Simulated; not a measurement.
## Al2Ru: one atom moved over a plane

Level of theory: DFT r2SCAN, scalar-relativistic, plane waves, PAW. Settings: plane waves to 500 eV, k-mesh 10×10×10 (Γ-centred), Gaussian smearing 0.03 eV. No spin polarisation. Energies are free energies at this smearing, counted from the undisturbed cell; pressure is positive in compression.

Zero of the scan (relaxed at this level; it needn't be the usual structure):

```
CELL_PARAMETERS angstrom
0.00000 3.98951 4.39145
2.35336 0.00000 4.39145
2.35336 3.98951 0.00000
ATOMIC_POSITIONS crystal
Al 0.07905 0.42095 0.07905
Al 0.42095 0.07905 0.42095
Al 0.17095 0.82905 0.17095
Al 0.82905 0.17095 0.82905
Ru 0.75000 0.75000 0.75000
Ru 0.50000 0.50000 0.50000
```

Atom 1 (Al) is moved by p along (1.000, 0.000, 0.000) and q along (0.000, 0.000, 1.000) (Å), all else fixed. Points are written (p, q).

Energy above the undisturbed cell in eV/cell (a dash: not computed):

| p \ q | -0.450 | -0.225 | 0.000 | 0.225 | 0.450 |
| --- | --- | --- | --- | --- | --- |
| -0.450 | 2.67 | 1.53 | 1.15 | 1.44 | 2.63 |
| -0.225 | 1.66 | – | – | – | – |
| 0.000 | 1.31 | – | 0.00 | – | 1.31 |
| 0.225 | – | – | – | – | 1.66 |
| 0.450 | 2.63 | 1.44 | 1.15 | 1.53 | 2.67 |

Pressure in GPa:

```
 p \ q  -0.450  -0.225  0.000  0.225  0.450
-0.450     9.7     6.1    5.4    7.5   13.1
-0.225     6.3       –      –      –      –
 0.000     5.8       –    0.0      –    5.8
 0.225       –       –      –      –    6.3
 0.450    13.1     7.5    5.4    6.1    9.7
```

Gap on the k-mesh in eV:

```csv
p \ q,-0.450,-0.225,0.000,0.225,0.450
-0.450,0.00,0.00,0.00,0.00,0.00
-0.225,0.00,–,–,–,–
0.000,0.03,–,0.18,–,0.03
0.225,–,–,–,–,0.00
0.450,0.00,0.00,0.00,0.00,0.00
```

Run times: 8 of the runs behind this (r2SCAN single point; inputs of 6 atoms) took 58 s to 2.3 min of wall time each (median 62 s), on 1 to 2 threads of Arm Neoverse N1 or Intel Xeon 6975P-C (Granite Rapids). Launch command of the longest: `dft run input.yaml --threads 1 --pin off --max-ram 2560MiB --backend cpu --events-out ev --progress --plain --runs-dir out`. The hosts were shared, and the program was a development build.
